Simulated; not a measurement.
## MgCl2: tetragonal deformation path

Computed with DFT LDA, scalar-relativistic, plane waves, PAW. The runs took a 420 eV cutoff, a Γ-centred 6×6×6 mesh and Gaussian smearing (0.05 eV). No spin polarisation. Energies are free energies at this smearing, counted from the undisturbed cell; pressure is positive in compression.

The starting cell (as given, not relaxed at this level; it stands at -2.4 GPa; this form isn't the usual structure):

```
CELL_PARAMETERS angstrom
3.93348 0.00000 0.00000
0.00000 3.93348 0.00000
0.00000 0.00000 5.66434
ATOMIC_POSITIONS crystal
Mg 0.50000 0.50000 0.00000
Cl 0.00000 0.50000 0.23497
Cl 0.50000 0.00000 0.76503
```

The cell holds layers and no dispersion correction was added, so their binding is poorly described.

At fixed volume and fractional coordinates, lengths along (0.000, 0.000, 1.000) are scaled against those across it; ρ is that ratio over its starting value.

```csv
ρ,ΔE (meV/atom),pressure (GPa),gap on the mesh (eV)
0.800,45.0,-3.5,3.92
0.850,27.2,-3.1,4.18
0.920,10.1,-2.7,4.44
0.960,?,-2.5,?
1.000,0.0,-2.4,4.51
1.050,-1.5,-2.3,4.51
1.100,?,?,4.49
1.200,17.0,-2.4,4.36
1.300,50.7,-2.7,4.14
```

Q: Give the withheld values.

A: ΔE (meV/atom) at ρ = 0.960: 3.9; gap on the mesh (eV) at ρ = 0.960: 4.49; ΔE (meV/atom) at ρ = 1.100: 0.6; pressure (GPa) at ρ = 1.100: -2.3.

Cost: 9 of the runs behind this (LDA single point; inputs of 3 atoms) took 8 to 9 s of wall time each (median 8.7 s), on one thread (processor not recorded). The program was a development build.
